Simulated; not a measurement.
Crystal: KMnF3.

```xyz
5
Lattice="4.1893 0.0000 0.0000 0.0000 4.1893 0.0000 0.0000 0.0000 4.1893" Properties=species:S:1:pos:R:3 pbc="T T T"
Mn    0.0000    0.0000    0.0000
K     2.0947    2.0947    2.0947
F     0.0000    0.0000    2.0947
F     0.0000    2.0947    0.0000
F     2.0947    0.0000    0.0000
```

Base run:

```yaml
Program: an electronic-structure code
Functional: PBE
Potentials_or_basis: built-in PAW
Cutoff: "420 eV (not typed: the program's choice for these potentials)"
k_mesh: 5 × 5 × 5
Occupations: fermi-dirac, width 0.05 eV
Spin: collinear spin, ferromagnetic start
Starting_moments: "[1.0, 0.0, 0.0, 0.0, 0.0] μB"
Fixed_moment: 1 μB
```

Its results: pressure -3.3 GPa; site moments Mn +0.79; K -0.00; F +0.02 μB.

**Question.** The run is repeated on the same cell with these changes: fixed moment from 1 μB to 5 μB; moments at the start from [1.0, 0.0, 0.0, 0.0, 0.0] to [5.0, 0.0, 0.0, 0.0, 0.0]. What comes out?

**Answer.** Pressure 3.1 GPa; site moments Mn +4.16; K +0.00; F +0.08 μB.

Caveats: the total moment is fixed, so each spin has its own Fermi level; a cell with one magnetic atom can't hold antiferromagnetic order, which such compounds often take; the thresholds are loose for stress.

Time and hardware: of two timed runs behind this (PBE single point; inputs of 5 atoms), the shorter needed 1.4 s of wall time and the longer 2.2 s, on 2 threads of Intel Xeon Platinum 8488C (Sapphire Rapids). The hosts were shared, so the times are rough. The program was a development build.
